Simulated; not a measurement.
**Generalised stacking fault in AlGaAs₂**

These are results of an electronic-structure code, DFT PBEsol, scalar-relativistic, plane waves, PAW, not measurements. The runs took a 420 eV cutoff, a Γ-centred 8×8×2 mesh and Gaussian smearing (0.05 eV). No spin polarisation. Energies are free energies at this smearing, counted from the undisturbed cell; pressure is positive in compression.

Zero of the scan (relaxed at this level; it needn't be the usual structure):

```yaml
crystal:
  lattice:
    - [-4.00854, 0.00000, 0.00000]
    - [-2.00427, -3.47150, 0.00000]
    - [0.00000, 0.00000, 19.63293]
  atoms:
    - { symbol: Al, position: [0.66667, 0.66667, 0.93741] }
    - { symbol: Al, position: [0.00000, 0.00000, 0.60407] }
    - { symbol: Al, position: [0.33333, 0.33333, 0.27074] }
    - { symbol: Ga, position: [0.66667, 0.66667, 0.43777] }
    - { symbol: Ga, position: [0.00000, 0.00000, 0.10443] }
    - { symbol: Ga, position: [0.33333, 0.33333, 0.77110] }
    - { symbol: As, position: [0.66667, 0.66667, 0.06263] }
    - { symbol: As, position: [0.00000, 0.00000, 0.72930] }
    - { symbol: As, position: [0.33333, 0.33333, 0.39597] }
    - { symbol: As, position: [0.66667, 0.66667, 0.56273] }
    - { symbol: As, position: [0.00000, 0.00000, 0.22939] }
    - { symbol: As, position: [0.33333, 0.33333, 0.89606] }
```

The cut lies on the cell's a–b face, a (0 0 -1) plane (indices in the standard cell, whose axes needn't be the Cartesian ones shown) of area 13.92 Å², between layers 2.46 Å apart. Vector c is tilted by f times 1·a + 0·b (length 4.009 Å) with the atoms' Cartesian places fixed: one unrelaxed fault a cell.

```
     f  γ (mJ/m²) shear traction, the slope of γ along the slip (GPa) gap on the mesh (eV)
0.0000          0                                                  0.0                  0.82
0.1000         66                                                  3.4                  0.72
0.2000        276                                                  7.1                  0.57
0.3000        620                                                  9.5                  0.42
0.4000        981                                                    ?                     ?
0.5000       1143                                                  0.0                  0.21
```

By symmetry 0.6000 repeats 0.4000, 0.8000 repeats 0.2000, 0.7000 repeats 0.3000, 0.9000 repeats 0.1000 in energy, with the opposite slope along the path.

Problem. Give the withheld values.

Solution. shear traction, the slope of γ along the slip (GPa) at f = 0.4000: 7.5; gap on the mesh (eV) at f = 0.4000: 0.30.

Cost: 6 runs of about 5.8 core-minutes in all, on Intel Xeon 6975P-C (Granite Rapids) (shared hosts).